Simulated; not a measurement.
Crystal: TiH.

```xyz
4
Lattice="2.9475 0.0000 0.0000 0.0000 2.9475 0.0000 0.0000 0.0000 4.5681" Properties=species:S:1:pos:R:3 pbc="T T T"
Ti    0.0000    1.4737    0.0000
Ti    1.4737    0.0000    2.2841
H     0.0000    0.0000    3.4261
H     0.0000    0.0000    1.1420
```

The cell comes from a database or a generator and needn't be the stable form of this composition.

```yaml
Program: an electronic-structure code
Task: relaxation of cell and atoms
Functional: PBE
Dispersion: D3(BJ)
Potentials_or_basis: built-in PAW
Cutoff: "420 eV (not typed: the program's choice for these potentials)"
k_mesh: 9 × 9 × 6
Occupations: fermi-dirac, width 0.05 eV
Spin: no spin polarisation
```

At the start: volume 9.92 Å³/atom.

**Question.** How do energy, volume and symmetry change on relaxing?

**Answer.** It ends after 5 steps and the volume is 9.55 Å³/atom (-3.8 %); space group P4_2/mmc (No. 131, to 0.05 Å).

Step by step:
| step | energy change (eV) | largest force (eV/Å) | volume (Å³) |
| --- | --- | --- | --- |
| 1 | 0.0000 | 0.0000 | 39.69 |
| 2 | -0.0181 | 0.0000 | 37.38 |
| 3 | -0.0253 | 0.0000 | 38.24 |
| 4 | -0.0253 | 0.0000 | 38.20 |
| 5 | -0.0242 | 0.0000 | 38.20 |

Final structure:
```
CELL_PARAMETERS angstrom
2.89598 0.00000 0.00000
0.00000 2.89598 0.00000
0.00000 0.00000 4.55438
ATOMIC_POSITIONS crystal
Ti 0.00000 0.50000 0.00000
Ti 0.50000 0.00000 0.50000
H 0.00000 0.00000 0.75000
H 0.00000 0.00000 0.25000
```

Caveat: the plane-wave basis is chosen anew once the cell has moved, so the energies of steps on either side of that aren't comparable; pairwise dispersion overbinds metals, which lowers pressure and volume.

Run time: the PBE+D3(BJ) cell relaxation behind this (4 atoms in its input) needed 6.5 s of wall time on 2 threads of Arm Neoverse V2, with a peak memory of 0.33 GiB. Command: `dft run input.yaml --threads 2 --pin off --max-ram 5632MiB --backend cpu --events-out ev --progress --plain --runs-dir out`. The host was shared, so the time is rough. The program was a development build.
